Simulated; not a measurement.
A surface is cut from this relaxed crystal of Ta2C:

```xyz
3
Lattice="3.1216 0.0000 0.0000 -1.5608 2.7034 0.0000 0.0000 0.0000 4.9616" Properties=species:S:1:pos:R:3 pbc="T T T"
Ta    0.0000    1.8023    1.2547
Ta    1.5608    0.9011    3.7069
C     0.0000    0.0000    0.0000
```

Miller indices refer to the conventional cell of P-3m1 (No. 164), a = 3.122 Å, b = 3.122 Å, c = 4.962 Å, α = 90.00°, β = 90.00°, γ = 120.00°.

The (001) slab of 8 planes, 12.4 Å thick with 15 Å of vacuum as cut; outer planes Ta (top) and Ta (bottom).

Method: DFT PBE, scalar-relativistic, plane waves, PAW. Cutoff 420 eV; k points 12×12×1 on the computed 8-atom cell (Γ-centred); Gaussian smearing, width 0.10 eV; no spin polarisation. The cell repeats along c with a dipole correction in the vacuum.

The slab isn't stoichiometric (Ta3C), so its surface energy depends on the chemical potentials; it is given with the excess atoms taken from the elements' standard states.

With the atoms at the bulk's places:

```
Surface energy in the limit rich in the excess atoms' elements : 3.34 J/m²
Work function                                                  : 4.56 eV
```

Task: What changes when all atoms relax?

Result: The energy falls by 0.020 J/m² a face, and the largest move is 0.06 Å.

```
Surface energy in the limit rich in the excess atoms' elements : 3.32 J/m²
Work function                                                  : 4.55 eV
```

```tsv
plane (bottom to top)	atoms	spacing to next, bulk (Å)	relaxed (Å)	change (%)
1	Ta	2.452	2.399	-2.2
2	Ta	1.255	1.255	0.0
3	C	1.255	1.259	+0.3
4	Ta	2.452	2.437	-0.6
5	Ta	1.255	1.259	+0.3
6	C	1.255	1.255	0.0
7	Ta	2.452	2.399	-2.2
8	Ta
```

Slabs this thin can still miss converged surface energies by a few hundredths of a J/m² and work functions by about a tenth of an eV. Other terminations of this plane can be more stable.

Spin-orbit coupling is left out, which matters for the bands of heavy elements.

Relaxation barely alters this surface: the outermost Ta plane moves inward, closing the first Ta–Ta gap by 2.2 %, while the Ta–C spacings change by at most 0.3 %. The cut removes all the carbon neighbours of the outer Ta atoms, leaving them held by metallic bonds within their plane and to the Ta plane below. Electron density freed from the severed bonds probably strengthens these back bonds and draws the surface plane inward. The Ta–C–Ta units beneath resist distortion because Ta 5d–C 2p covalency makes them stiff, so the strain falls mainly on the softer Ta–Ta gaps.

The small energy gain shows that relaxation recovers very little of the surface energy. The work function is effectively unchanged, which suggests that the inward shift hardly alters the surface dipole. Since each face carries excess Ta, 3.32 J/m² is the lower end of this termination's range within the stability field of Ta2C, and its cost rises as conditions become richer in carbon.

Wall-clock times, where recorded: PBE single point (2 runs, 3 to 8 atoms), 2.1 to 15 s each; PBE cell relaxation (3 atoms), 27 s; PBE relaxation (8 atoms), 61 s. They ran on 2 threads of Arm Neoverse V1. Launch command: `dft run input.yaml --threads 2 --pin off --max-ram 5632MiB --backend cpu --events-out ev --progress --plain --runs-dir out`. Each time covers all that its run computed. The hosts were shared, and the program was a development build.
